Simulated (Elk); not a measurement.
# Ho under changes of volume

One of the cells (32.178 Å³/atom); the others are scaled copies at fixed shape and fractional positions:

```
Ho
1.0
    -2.00370    2.00370    2.00370
     2.00370   -2.00370    2.00370
     2.00370    2.00370   -2.00370
Ho
1
Cartesian
  0.0000 0.0000 0.0000
```

This isn't the form of Ho at room conditions, which is hcp.

- Program: Elk 11.2.3 (patched build)
- Functional: PBE
- Potentials or basis: APW+lo converged
- rgkmax: 10
- k mesh: 9 × 9 × 9
- Occupations: fermi-dirac, width 0.05 eV
- Spin: collinear spin, ferromagnetic start
- Seed fields in the spheres: [4.0] a.u.

| volume (Å³/atom) | energy over the lowest point (meV/atom) | moment (μB per cell) |
| --- | --- | --- |
| 29.654 | 74.97 | 3.38 |
| 30.285 | 56.52 | 3.38 |
| 30.916 | 40.78 | 3.39 |
| 32.178 | 15.70 | 3.40 |
| 32.809 | ? | ? |
| 33.440 | 0.00 | 3.40 |

Problem. What does the run at 32.809 Å³/atom give?

Solution. Energy over the lowest point 6.90 meV/atom; moment 3.40 μB per cell.

Worked out: A Birch-Murnaghan fit of order 3 (a polynomial in V^(-2/3)) to the other rows has no minimum within the range. It gives 6.74 meV/atom at 32.809 Å³/atom, against the run's 6.90. A straight line through the other rows of the moment, of slope 0.00615 μB per Å³/atom, gives 3.40 μB, against the run's 3.40.

Energies are extrapolated to zero smearing.

Caveats: no other magnetic states were tried; the magnetic or orbital state may not be the lowest.

Time and hardware: 6 timed runs behind this (PBE equation of state) needed 48 to 53 s of wall time each (median 50 s), on 4 threads of Arm Neoverse V1. Launch command: `OMP_NUM_THREADS=4 elk`. The hosts were shared with other jobs.
